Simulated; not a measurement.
# Mn3Si (Fm-3m): further runs

Runs on Mn3Si. Level: LDA. Tasks: single point, equation of state.

All numbers are computed with an electronic-structure code; they aren't measurements. Logs are shortened: lines on timing, memory, paths and dates and some standing lists are left out, and cuts for length are marked.

## Step 1: The crystal as given

Symmetry: Fm-3m, No. 225, cubic system. Conventional cell: a = 5.722 Å, b = 5.722 Å, c = 5.722 Å, α = 90.00°, β = 90.00°, γ = 90.00°. Around Mn (site symmetry -43m) lie 4 Mn at 2.48 Å and 4 Si at 2.48 Å. Mn (site symmetry m-3m) is surrounded by 8 Mn at 2.48 Å. Si (site symmetry m-3m) is surrounded by 8 Mn at 2.48 Å.

## Step 2: Single point, LDA, collinear spin, ferromagnetic start, 11.01 Å³/atom (volume scaled by 0.94)

Contents of input.yaml:

```yaml
crystal:
  lattice:
    - [0.0, 2.802595857, 2.802595857]
    - [2.802595857, 0.0, 2.802595857]
    - [2.802595857, 2.802595857, 0.0]
  atoms:
    - { symbol: Mn, position: [0.75, 0.75, 0.75], spin: 4.0 }
    - { symbol: Mn, position: [0.25, 0.25, 0.25], spin: 4.0 }
    - { symbol: Mn, position: [0.5, 0.5, 0.5], spin: 4.0 }
    - { symbol: Si, position: [0.0, 0.0, 0.0] }
kpoints:
  mp_grid: { grid: [8, 8, 8] }
scf:
  occupations: { method: fermi_dirac, width: 0.05 }
hamiltonian:
  xc: lda
  pseudopotentials: { kind: all_electron, lapw: { basis_error: 0.002 } }
magnetization:
  spin_polarized: true
output:
  forces: true
  stress: true
  eigenvalues: true
```

Potentials or basis: all-electron LAPW, scalar-relativistic.

Command:

```
$ dft run input.yaml --threads 4 --pin off --max-ram 12288MiB --backend cpu --events-out ev --progress --plain --runs-dir out
```

Log:

```text
Warning: RAYON_NUM_THREADS=4 ignored (pool sized by the plan → 4); use --threads N
LAPW: plane waves up to 8.812 Å⁻¹, error target 2.0e-3 eV per atom; small_component_spin mean_spin; Si in spheres of 1.214 Å, 12 of its electrons in bands, Dirac shells []; Mn in spheres of 1.214 Å, 15 of its electrons in bands, Dirac shells [] (how accurate: hamiltonian.pseudopotentials.lapw.basis_error, Limitations)
Engine: dft, x86_64-unknown-linux-gnu
Pseudopotentials: kind: all_electron
Pseudopotential: Mn, LAPW, valence charge 15, lapw/all_electron/scalar/gaussian/Mn, Koelling and Harmon's equation, gaussian nucleus
Pseudopotential: Si, LAPW, valence charge 12, lapw/all_electron/scalar/gaussian/Si, Koelling and Harmon's equation, gaussian nucleus
Functional definition: SPW92
  exchange = slater_x
  correlation = pw_c
Crystal: 4 atoms, lattice volume = 44.026 Å³
Basis set: ecut = 295.8605666514488 eV, 531 PW (Γ), exchange–correlation at level 2
Bands: 42, of which v1, the nominal top of the filled ones, is band 29 counted from 1 (28 counted from 0)
Symmetry: 48 space group operations
Space group: Fm-3m (ITA 225), of the structure as read, at distance tolerance 3.5e-5 Å
Magnetic group: BNS 225.116 (UNI 1618), of the structure as read, at distance tolerance 3.5e-5 Å
k-points: 29 of 512
Non-local potential: Mn, projectors of the file, none
Non-local potential: Si, projectors of the file, none
Initial density: superposition of atomic densities (chi_scale 0.1, normalization cell)
Starting moments: Σ|m| = 12 μB on 3 of 4 sites
Initial wavefunctions: plane waves of lowest kinetic energy (no species holds an atomic orbital)
Functional: x = slater, c = lda
iter 1 solved again at ethr=5.22e-4 eV; its pass at ethr=1.00e-1 eV (dr2=2.98e-1 eV) is discarded
SCF iter   1: F=—  HF=-102282.098911 eV  |F-HF|=—  |Δ(HF+E_count)|=         —  Δρ=1.32e-1 (↑1.31e-1 ↓1.32e-1)  dr2=2.97e-1  dr2_m=6.88e0  M=3.095 μB ∫|m|=3.194 μB  β_m=0.30  ethr=5.22e-4  ⟨swp⟩=2.4  Hψ=17045  notcnv=0
Mixer restart at iter 1: flushing history
[... 15 lines left out ...]
SCF iter  13: F=-102278.574112 eV  HF=-102278.574112 eV  |F-HF|=1.72e-8  |Δ(HF+E_count)|=   6.87e-9  Δρ=1.55e-6 (↑1.55e-6 ↓1.06e-6)  dr2=4.54e-9  dr2_m=5.81e-11  M=1.195 μB ∫|m|=3.079 μB  ethr=2.79e-11  ⟨swp⟩=2.0  Hψ=6510  notcnv=0
SCF 1 converged in 13 iterations: F = -102278.574112 eV  dr2 = 4.54e-9
WARN: the starting moments were not kept: 2 of 3 ended reversed and 1 kept their direction, counting a site from 0.1 μB. The largest reversed, site 1 (counted from 0, in the order of the report's site_moments_mub), started with +4.0 μB and closes at -4.6e-1 μB in its sphere. The net magnetisation is 1.1e0 μB in size, at most 0.1 of the 12 μB that the starting moments add up to as vectors. The SCF closed on another magnetic arrangement than the starting moments describe; that does not show which of the two is lower. To try another start: change the starting moments (crystal.atoms[].spin, magnetization.per_species, magnetization.initial_magnetization, or on a non-collinear deck that types none of these the spinor_matrix: blocks that start its atoms; where the total moment is fixed, keep their sum and leave initial_magnetization as it is; typed ones take the place of any that the run laid by itself, positive ones on a crystal's lanthanoids without a Hubbard term where scf.initial_density.shell_occupations: [] is typed); see also scf.mixing.spin_hold.
SCF converged after 13 iterations
Magnetization: 1.1948 μB (29.0974 up, 27.9026 down)
Absolute magnetization: 3.0793 μB (∫|ρ↑−ρ↓|)
Spin contamination: 0.7238 ħ² per cell (⟨S²⟩ above its minimum at these occupations)
Per-site moments (μB) at R_I (Å): [(-0.4562545134505669, 1.2135595862680615), (-0.4562545134505669, 1.2135595862680615), (2.0558052355324037, 1.2135595862680615), (0.026169555223604313, 1.2135595862680615)]
Free energy (F): -102278.574112 eV
Harris-Foulkes:  -102278.574112 eV  (|F-HF|=1.72e-8)
Internal energy: -102278.535195 eV  (E = F + TS)
E sigma→0 (E₀):  -102278.554654 eV
Entropy (-TS):   -0.038916 eV (-9.729 meV/atom)
Fermi energy:    18.907655 eV
--- Per-component energies (eV) ---
  E_band       = -1124.036875
  E_kinetic    = 103434.972779
  E_xc         = -4638.118871
  E_electrostatic = -201075.389103  (all electrons and nuclei)
  E_smearing   = -0.038916  (= −TS)
  E_closure    = 0.000000  (closes the sum)
  E_atoms      = -102239.590400  (free atoms, spherical and without spin; not in F)
  Σ components = -102278.574112   (vs F -102278.574112, Δ=0.00e0)
  Basis errors (estimates in eV, not in F): energy 4.2e-4 per atom: plane waves 3.4e-4 (1.8e-4 summed), levels above the bands 8.6e-107, relativity 5.3e-9, radial functions 7.4e-5, core shells 3.9e-8; eigenvalues (radial functions only) 3.1e-6; not estimated: angular momenta, meshes, grids; target (lapw.basis_error) 2.0e-3; muffin-tin radii Si 1.214 Å, Mn 1.214 Å
--- Forces (eV/Å), atoms counted from 1 ---
  atom   1  Mn    -0.00000000     0.00000000    -0.00000000
  atom   2  Mn     0.00000000    -0.00000000     0.00000000
  atom   3  Mn    -0.00000000    -0.00000000     0.00000000
  atom   4  Si    -0.00000000     0.00000000    -0.00000000
  max |Σ_I F_I| component: 1.85e-17 eV/Å
--- Stress (GPa, compression-positive) ---
      -13.558103      -0.000000      -0.000000
       -0.000000     -13.558103      -0.000000
       -0.000000      -0.000000     -13.558103
  P = ⅓ Tr σ = -13.5581 GPa (-135.581 kbar)
--- Band table (eV; the first three rows and the last of 58) ---
  k-point 0 ↑: bands = ["-113.9011", "-70.7514", "-70.7514", "-70.7514", "-60.6616", "-59.0453", "-59.0139", "-29.7993", "-29.7993", "-29.7993", "-28.2605", "-28.2605", "-28.2605", "-28.1324", "-28.1324", "-28.1324", "7.6300", "14.8502", "14.8502", "15.0130", "15.0130", "15.0130", "16.3307", "16.3307", "16.3307", "18.9891", "18.9891", "19.5417", "19.5417", "19.5417", "20.2093", "20.2093", "22.9476", "23.9425", "23.9425", "23.9425", "25.2749", "25.2749", "25.2749", "28.9291", "28.9291", "28.9291"]
  k-point 1 ↑: bands = ["-113.9011", "-70.7514", "-70.7514", "-70.7514", "-60.6610", "-59.0445", "-59.0153", "-29.8008", "-29.8008", "-29.7996", "-28.2551", "-28.2551", "-28.2514", "-28.1425", "-28.1363", "-28.1363", "7.8488", "14.6021", "14.6021", "14.7534", "15.4466", "15.4466", "16.2524", "16.3171", "16.3171", "18.9505", "18.9505", "19.2548", "19.3581", "19.3581", "20.1767", "20.1767", "22.8791", "23.7426", "23.8771", "23.8771", "25.1304", "25.3202", "25.3202", "28.5909", "28.5909", "29.5343"]
  k-point 2 ↑: bands = ["-113.9011", "-70.7514", "-70.7514", "-70.7514", "-60.6595", "-59.0421", "-59.0193", "-29.8045", "-29.8045", "-29.7999", "-28.2406", "-28.2406", "-28.2300", "-28.1668", "-28.1476", "-28.1476", "8.4680", "14.0228", "14.4667", "14.4667", "16.0000", "16.0000", "16.0499", "16.3776", "16.3776", "18.7604", "18.7604", "18.8601", "19.0575", "19.0575", "19.9945", "19.9945", "21.6270", "23.5568", "23.7777", "23.7777", "25.1296", "25.1296", "26.3681", "28.7868", "28.7868", "30.0680"]
  k-point 28 ↓: bands = ["-113.8898", "-70.7386", "-70.7386", "-70.7386", "-59.4925", "-59.4925", "-58.4817", "-28.7911", "-28.7258", "-28.6894", "-28.6894", "-28.5836", "-28.5836", "-27.6400", "-27.6400", "-27.6096", "10.4330", "13.6640", "13.6640", "14.9659", "15.8270", "16.7735", "16.7735", "17.1309", "17.5240", "17.5240", "18.1451", "18.4219", "19.8332", "19.8332", "19.9758", "20.0201", "20.2818", "20.2818", "20.7589", "26.0590", "27.0142", "27.5563", "27.5563", "31.5854", "32.3316", "32.3316"]
```

Wall time 19 s (4 threads of Intel Xeon Platinum 8375C at 2.90GHz (Ice Lake), shared host); peak memory 0.67 GiB.

What came out:

| Quantity | Value |
| --- | --- |
| Free energy | -102278.5741 eV |
| Pressure | -13.6 GPa |
| Band gap on the k mesh | none (metal or under the smearing width) |
| Net moment | 1.19 μB per cell |
| Absolute moment | 3.08 μB per cell |
| Site moments | Mn -0.46, +2.06; Si +0.03 μB |

Caveat: the starting moments weren't kept.

## Step 3: Single point, LDA, collinear spin, ferromagnetic start, 11.24 Å³/atom (volume scaled by 0.96)

input.yaml, as its differences from that of step 2:

```diff
@@ -2,5 +2,5 @@
   lattice:
-    - [0.0, 2.802595857, 2.802595857]
-    - [2.802595857, 0.0, 2.802595857]
-    - [2.802595857, 2.802595857, 0.0]
+    - [0.0, 2.8223330979, 2.8223330979]
+    - [2.8223330979, 0.0, 2.8223330979]
+    - [2.8223330979, 2.8223330979, 0.0]
   atoms:
```

Potentials or basis: all-electron LAPW, scalar-relativistic.

Command:

```
$ dft run input.yaml --threads 4 --pin off --max-ram 12288MiB --backend cpu --events-out ev --progress --plain --runs-dir out
```

Wall time 20 s (4 threads of Intel Xeon Platinum 8375C at 2.90GHz (Ice Lake), shared host); peak memory 0.67 GiB.

It converged, with:

```
Free energy            : -102278.4841 eV
Pressure               : -17.1 GPa
Band gap on the k mesh : none (metal or under the smearing width)
Net moment             : 1.11 μB per cell
Absolute moment        : 3.47 μB per cell
Site moments           : Mn -0.57, +2.20; Si +0.03 μB
```

Caveat: the starting moments weren't kept.

## Step 4: Single point, LDA, collinear spin, ferromagnetic start, 11.47 Å³/atom (volume scaled by 0.98)

input.yaml, as its differences from that of step 3:

```diff
@@ -2,5 +2,5 @@
   lattice:
-    - [0.0, 2.8223330979, 2.8223330979]
-    - [2.8223330979, 0.0, 2.8223330979]
-    - [2.8223330979, 2.8223330979, 0.0]
+    - [0.0, 2.8417980792, 2.8417980792]
+    - [2.8417980792, 0.0, 2.8417980792]
+    - [2.8417980792, 2.8417980792, 0.0]
   atoms:
```

Command:

```
$ dft run input.yaml --threads 4 --pin off --max-ram 12288MiB --backend cpu --events-out ev --progress --plain --runs-dir out
```

Run time: 21 s. Hardware: 4 threads of Intel Xeon Platinum 8375C at 2.90GHz (Ice Lake), shared host; peak memory 0.67 GiB.

The run converged. Its results:

```yaml
Free_energy: -102278.3742 eV
Pressure: -20.4 GPa
Band_gap_on_the_k_mesh: none (metal or under the smearing width)
Net_moment: 1.06 μB per cell
Absolute_moment: 3.78 μB per cell
Site_moments: Mn -0.66, +2.33; Si +0.03 μB
```

Caveat: the starting moments weren't kept.

## Step 5: Single point, LDA, collinear spin, ferromagnetic start, 11.71 Å³/atom

input.yaml, as its differences from that of step 4:

```diff
@@ -2,5 +2,5 @@
   lattice:
-    - [0.0, 2.8417980792, 2.8417980792]
-    - [2.8417980792, 0.0, 2.8417980792]
-    - [2.8417980792, 2.8417980792, 0.0]
+    - [0.0, 2.861, 2.861]
+    - [2.861, 0.0, 2.861]
+    - [2.861, 2.861, 0.0]
   atoms:
```

Command:

```
$ dft run input.yaml --threads 4 --pin off --max-ram 12288MiB --backend cpu --events-out ev --progress --plain --runs-dir out
```

Wall time 21 s (4 threads of Intel Xeon Platinum 8375C at 2.90GHz (Ice Lake), shared host); peak memory 0.66 GiB.

It converged, with:

```
Free energy            : -102278.2464 eV
Pressure               : -23.3 GPa
Band gap on the k mesh : none (metal or under the smearing width)
Net moment             : 1.04 μB per cell
Absolute moment        : 4.04 μB per cell
Site moments           : Mn -0.73, +2.44; Si +0.03 μB
```

Caveat: the starting moments weren't kept.

## Step 6: Single point, LDA, collinear spin, ferromagnetic start, 11.94 Å³/atom (volume scaled by 1.02)

input.yaml, as its differences from that of step 5:

```diff
@@ -2,5 +2,5 @@
   lattice:
-    - [0.0, 2.861, 2.861]
-    - [2.861, 0.0, 2.861]
-    - [2.861, 2.861, 0.0]
+    - [0.0, 2.8799475721, 2.8799475721]
+    - [2.8799475721, 0.0, 2.8799475721]
+    - [2.8799475721, 2.8799475721, 0.0]
   atoms:
```

Potentials or basis: all-electron LAPW, scalar-relativistic.

Command:

```
$ dft run input.yaml --threads 4 --pin off --max-ram 12288MiB --backend cpu --events-out ev --progress --plain --runs-dir out
```

Run time: 18 s. Hardware: 4 threads of Intel Xeon Platinum 8375C at 2.90GHz (Ice Lake), shared host; peak memory 0.6 GiB.

The run converged. Its results:

```
Free energy            : -102278.1027 eV
Pressure               : -25.9 GPa
Band gap on the k mesh : none (metal or under the smearing width)
Net moment             : 1.03 μB per cell
Absolute moment        : 4.27 μB per cell
Site moments           : Mn -0.79, +2.54; Si +0.04 μB
```

Caveat: the starting moments weren't kept.

## Step 7: Single point, LDA, collinear spin, ferromagnetic start, 12.18 Å³/atom (volume scaled by 1.04)

input.yaml, as its differences from that of step 6:

```diff
@@ -2,5 +2,5 @@
   lattice:
-    - [0.0, 2.8799475721, 2.8799475721]
-    - [2.8799475721, 0.0, 2.8799475721]
-    - [2.8799475721, 2.8799475721, 0.0]
+    - [0.0, 2.8986490543, 2.8986490543]
+    - [2.8986490543, 0.0, 2.8986490543]
+    - [2.8986490543, 2.8986490543, 0.0]
   atoms:
```

Command:

```
$ dft run input.yaml --threads 4 --pin off --max-ram 12288MiB --backend cpu --events-out ev --progress --plain --runs-dir out
```

It took 20 s on 4 threads of Intel Xeon Platinum 8375C at 2.90GHz (Ice Lake), shared host; peak memory 0.61 GiB.

The run converged. Its results:

```
Free energy            : -102277.9445 eV
Pressure               : -28.2 GPa
Band gap on the k mesh : none (metal or under the smearing width)
Net moment             : 1.02 μB per cell
Absolute moment        : 4.46 μB per cell
Site moments           : Mn -0.84, +2.63; Si +0.04 μB
```

Caveat: the starting moments weren't kept.

## Step 8: Single point, LDA, collinear spin, ferromagnetic start, 12.41 Å³/atom (volume scaled by 1.06)

input.yaml, as its differences from that of step 7:

```diff
@@ -2,5 +2,5 @@
   lattice:
-    - [0.0, 2.8986490543, 2.8986490543]
-    - [2.8986490543, 0.0, 2.8986490543]
-    - [2.8986490543, 2.8986490543, 0.0]
+    - [0.0, 2.9171122849, 2.9171122849]
+    - [2.9171122849, 0.0, 2.9171122849]
+    - [2.9171122849, 2.9171122849, 0.0]
   atoms:
```

Command:

```
$ dft run input.yaml --threads 4 --pin off --max-ram 12288MiB --backend cpu --events-out ev --progress --plain --runs-dir out
```

Wall time 19 s (4 threads of Intel Xeon Platinum 8375C at 2.90GHz (Ice Lake), shared host); peak memory 0.62 GiB.

The run converged. Its results:

- Free energy: -102277.7736 eV
- Pressure: -30.2 GPa
- Band gap on the k mesh: none (metal or under the smearing width)
- Net moment: 1.01 μB per cell
- Absolute moment: 4.64 μB per cell
- Site moments: Mn -0.89, +2.71; Si +0.04 μB

Caveat: the starting moments weren't kept.

## Step 9: Equation of state, LDA, collinear spin, ferromagnetic start

Potentials or basis: all-electron LAPW, scalar-relativistic.

No new run: the results of the series are fitted here.

What came out:

```yaml
Equilibrium_volume: "10.30 Å³/atom (rough: see the caveat)"
Bulk_modulus: 231 GPa (rough)
```

Energy against volume, from the lowest point:
```csv
volume (Å³/atom),energy (meV/atom)
11.007,0.00
11.241,22.50
11.475,49.98
11.709,81.93
11.943,117.85
12.177,157.40
12.412,200.13
```

Caveat: the minimum lies near or beyond the end of the volumes run; the starting moments weren't kept.
